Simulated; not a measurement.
**Calculated gradients around a point defect for HfO2 with Au replacing Hf**

Defect: Au replacing Hf, cell charge -1, 48 atoms; a supercell of HfO2 (baddeleyite type, P2_1/c) built from a COD entry, with the ions relaxed around the defect (PBE).

```
CELL_PARAMETERS angstrom
-5.97666 5.18570 5.21387
4.25934 -5.18570 5.21387
5.97666 5.18570 -5.21387
ATOMIC_POSITIONS crystal
Au 0.10233 0.20506 0.14332
Hf 0.63286 0.74516 0.15571
Hf 0.62502 0.24193 0.65948
Hf 0.12179 0.74150 0.65954
Hf 0.41698 0.50934 0.62480
Hf 0.91704 0.00813 0.62988
Hf 0.92487 0.51276 0.13613
Hf 0.41731 0.00952 0.13199
Hf 0.86938 0.75126 0.84400
Hf 0.37724 0.26042 0.84109
Hf 0.37804 0.75768 0.33828
Hf 0.87592 0.26135 0.34071
Hf 0.58054 0.49931 0.36544
Hf 0.08099 0.98841 0.36862
Hf 0.08784 0.49453 0.87319
Hf 0.58170 0.99143 0.86432
O 0.62201 0.46517 0.60351
O 0.12304 0.96597 0.60532
O 0.12863 0.49348 0.10507
O 0.62521 0.97141 0.10389
O 0.13848 0.28350 0.39628
O 0.64248 0.79233 0.40129
O 0.64141 0.28835 0.91129
O 0.13661 0.78536 0.90910
O 0.40783 0.56829 0.42159
O 0.88434 0.04359 0.40140
O 0.87529 0.52672 0.89104
O 0.37842 0.03588 0.89702
O 0.85965 0.71518 0.59176
O 0.36130 0.21777 0.59354
O 0.37020 0.72081 0.09093
O 0.86684 0.21465 0.08685
O 0.33671 0.20745 0.21309
O 0.84095 0.69660 0.23477
O 0.84063 0.20266 0.71048
O 0.33885 0.70537 0.70999
O 0.51023 0.54719 0.88253
O 0.00989 0.03496 0.88056
O 0.00814 0.54210 0.38626
O 0.50511 0.04822 0.38430
O 0.65998 0.79910 0.78789
O 0.16142 0.29605 0.78806
O 0.16634 0.80283 0.30446
O 0.65749 0.29616 0.28976
O 0.49193 0.45742 0.11218
O 0.93226 0.88330 0.09941
O 0.99335 0.45454 0.61377
O 0.49510 0.95979 0.61609
```

Sites (sets of like atoms) are named by element and the number of their first atom in this list.

The defect sits at fractional position (0.1023, 0.2051, 0.1433).

Method: Kohn–Sham DFT, PBE, plane waves and PAW, scalar-relativistic, 420 eV cutoff, Γ-centred 3×3×3 k-points, Fermi–Dirac smearing 0.01 eV, cell charge -1.

Conventions: |V_zz| ≥ |V_yy| ≥ |V_xx|, η = (V_xx − V_yy)/V_zz, C_Q = eQV_zz/h.

Moments used: Q(197Au) = 547.0 mb; Q(17O) = -25.58 mb; Q(177Hf) = 3365 mb.

The last gradient column comes from a run on the pure host: its own cell of 12 atoms at the same lattice, PBE, 5×5×5 k-points, ions relaxed with PBE. Small differences can come from the two k-meshes. Its pressure is 5 GPa.

Task: List the sites by distance from the defect with their parameters.

Result: The run is not spin-polarised.

| site | atoms alike | distance (Å) | V_zz (10²¹ V/m²) | η | C_Q (MHz) | V_zz (η) in the pure host |
| --- | --- | --- | --- | --- | --- | --- |
| Au | 1 | 0.00 | -47.5 | 0.21 | -628 | Hf 12.69 (0.16) |
| O38 | 1 | 1.99 | 12.57 | 0.34 | -7.77 | -1.32 (0.88) |
| O33 | 1 | 2.04 | 12.78 | 0.33 | -7.91 | -1.32 (0.88) |
| O21 | 1 | 2.09 | 8.65 | 0.19 | -5.35 | 1.07 (1.00) |
| O32 | 1 | 2.11 | 8.97 | 0.08 | -5.55 | 1.07 (1.00) |
| O46 | 1 | 2.48 | -2.21 | 0.79 | 1.37 | -1.32 (0.88) |
| Hf9 | 1 | 3.11 | 13.21 | 0.45 | 1075 | 12.69 (0.16) |
| Hf14 | 1 | 3.30 | 27.7 | 0.49 | 2256 | 12.69 (0.16) |
| Hf7 | 1 | 3.53 | 12.49 | 0.63 | 1016 | 12.69 (0.16) |
| Hf3 | 1 | 5.18 | 16.18 | 0.47 | 1317 | 12.69 (0.16) |
| O37 | 1 | 5.32 | 1.55 | 0.77 | -0.958 | -1.32 (0.88) |

The nearest sites are listed, then the nearest (where missing) and the farthest of each element, and those where the tensor moves most: 11 of 48 sites, with |V_zz| up to 22.0 on the others.

Against the pure host, among the host's own atoms, the gradient tensor moves most on Hf14 at 3.30 Å, by 16.24 along its most changed direction (V_zz from 12.69 to 27.7); on O37, the farthest listed (5.32 Å), it moves by 0.55. On O38, O33, O21, O46 and O37 the largest value lies along another axis than in the host, so the two V_zz can't be compared directly.

The impurity has 4 O at 1.99–2.11 Å; also 3 O at 2.48–2.71 Å.

The defect repeats with the cell of 48 atoms, so it feels its images. Hf3 and O37 lie about as near to a second image as to the first, so V_zz and η there (zeros too) aren't those beside a lone defect. A uniform background compensates the cell's charge. Spin–orbit coupling is left out, which by the program's warning shifts gradients at and beside heavy atoms such as Au by some per cent, and by up to a factor of two.

The relaxation (12 steps) took 27 min of wall time (1.8 h of CPU time) and 6 GiB at its peak, on 4 threads of Arm Neoverse V2 (aarch64; 8 cores open to the job, memory cap 10.0 GiB, no GPU), a shared host with a load of 1.6 a core.
